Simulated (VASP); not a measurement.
# BW2: band structure with AM05

BW2:

```xyz
6
Lattice="-2.7840 2.7840 2.3720 2.7840 -2.7840 2.3720 2.7840 2.7840 -2.3720" Properties=species:S:1:pos:R:3 pbc="T T T"
W     0.9421    1.8419    2.3720
W     1.8419   -0.9421    2.3720
W     1.8419    0.9421    0.0000
W     0.9421    3.7261    0.0000
B     0.0000    0.0000    3.5580
B     0.0000    0.0000    1.1860
```

```
Program                : VASP 6.6.1
Task                   : band structure
Functional             : AM05
Potentials or basis    : VASP PAW PBE potentials, release 64 (W_sv, B)
Cutoff                 : 520 eV
k mesh                 : 5 × 5 × 5
Occupations            : fermi-dirac, width 0.05 eV
Spin                   : no spin polarisation
Further INCAR settings : ALGO = Fast; EDIFF = 1e-06
```

```yaml
Pressure: -4.6 GPa
Largest_force: 0.169 eV/Å
Band_gap_along_the_path: none (metal or under the smearing width)
```

Forces in eV/Å, atoms in the order of the input:
```
W   -0.120  0.120  0.000
W    0.120  0.120  0.000
W    0.120 -0.120  0.000
W   -0.120 -0.120  0.000
B    0.000  0.000  0.000
B    0.000  0.000  0.000
```

Stress tensor (GPa, compression positive):
```
-4.93  0.00  0.00
 0.00 -4.93  0.00
 0.00  0.00 -3.81
```

Levels at the corners of the path, in eV from the Fermi level:
```tsv
point	band 28	band 29	band 30	band 31	band 32	band 33	band 34	band 35
Γ	-2.75	-1.43	-1.08	0.06	0.78	0.78	1.43	2.42
X	-2.20	-1.21	-0.52	-0.51	0.37	0.42	0.76	2.84
X	-2.20	-1.21	-0.52	-0.51	0.37	0.42	0.76	2.84
M	-1.88	-1.88	-1.84	-1.05	0.08	0.08	0.20	1.49
M	-1.88	-1.88	-1.84	-1.05	0.08	0.08	0.20	1.49
Γ	-2.75	-1.43	-1.08	0.06	0.78	0.78	1.43	2.42
Γ	-2.75	-1.43	-1.08	0.06	0.78	0.78	1.43	2.42
Z	-1.85	-1.85	-1.31	-0.90	-0.33	-0.33	0.60	0.97
Z	-1.85	-1.85	-1.31	-0.90	-0.33	-0.33	0.60	0.97
P	-3.18	-2.04	-2.04	0.13	0.13	1.50	1.50	2.63
P	-3.18	-2.04	-2.04	0.13	0.13	1.50	1.50	2.63
N	-2.90	-1.70	-1.70	0.32	0.32	1.95	1.95	2.56
N	-2.90	-1.70	-1.70	0.32	0.32	1.95	1.95	2.56
Z1	-1.85	-1.85	-1.31	-0.90	-0.33	-0.33	0.60	0.97
Z1	-1.85	-1.85	-1.31	-0.90	-0.33	-0.33	0.60	0.97
M	-1.88	-1.88	-1.84	-1.05	0.08	0.08	0.20	1.49
X	-2.20	-1.21	-0.52	-0.51	0.37	0.42	0.76	2.84
P	-3.18	-2.04	-2.04	0.13	0.13	1.50	1.50	2.63
```

It took 3.4 min on 1 thread of Intel(R) Xeon(R) Platinum 8488C (Sapphire Rapids) (shared host), peak memory 0.24 GiB.

Caveat: the PAW data sets were made with another functional, which shifts forces and pressure a little; spin-orbit coupling is left out, which moves the levels of the heavy elements.
